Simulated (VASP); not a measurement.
Crystal: CrSBr.

```
Br Cr S
1.0
     3.54046    0.00000    0.00000
     0.00000    4.75547    0.00000
     0.00000    0.00000    8.39404
Br Cr S
2 2 2
Direct
  0.50000 0.50000 0.33404
  0.00000 0.00000 0.66596
  0.00000 0.50000 0.12126
  0.50000 0.00000 0.87874
  0.00000 0.00000 0.07050
  0.50000 0.50000 0.92950
```

The cell is a database's computed one.

Base run:

* Program: VASP 6.6.1
* Functional: PBE
* Potentials or basis: VASP PAW PBE potentials, release 64 (Br, Cr_pv, S)
* Cutoff: 520 eV
* k mesh: 6 × 5 × 3
* Occupations: fermi-dirac, width 0.05 eV
* Spin: collinear spin, ferromagnetic start
* Starting moments: [0.0, 0.0, 3.0, 3.0, 0.0, 0.0] μB
* Hubbard terms: Cr d U = 6 eV

Its results: band gap on the k mesh 1.01 eV, indirect (least direct gap 1.09 eV); pressure 5.2 GPa; net moment 6.00 μB per cell; site moments Br -0.08; Cr +3.26; S -0.22 μB; largest force 0.543 eV/Å.

The run is repeated on the same cell with these changes: hubbard terms from Cr d U = 6 eV to none. What comes out?

Band gap on the k mesh 0.41 eV, direct; pressure 0.2 GPa; net moment 6.00 μB per cell; site moments Br +0.01; Cr +2.92; S -0.12 μB; largest force 0.135 eV/Å.

The U term pushes filled and empty states of the shell apart.

Caveats: an odd mesh through Γ misses points on the zone boundary, where band edges often lie; only a ferromagnetic start was run, and an antiferromagnetic order may lie lower in energy.

Wall times with 6 atoms in the input: PBE+U single point, 7.5 min; PBE single point, 7.8 min. They ran on one MPI rank of AMD EPYC 7571. Launch command: `mpirun -np 1 vasp_std > vasp.out`. Each time covers all that its run computed. The hosts were shared with other jobs, which can slow a run.
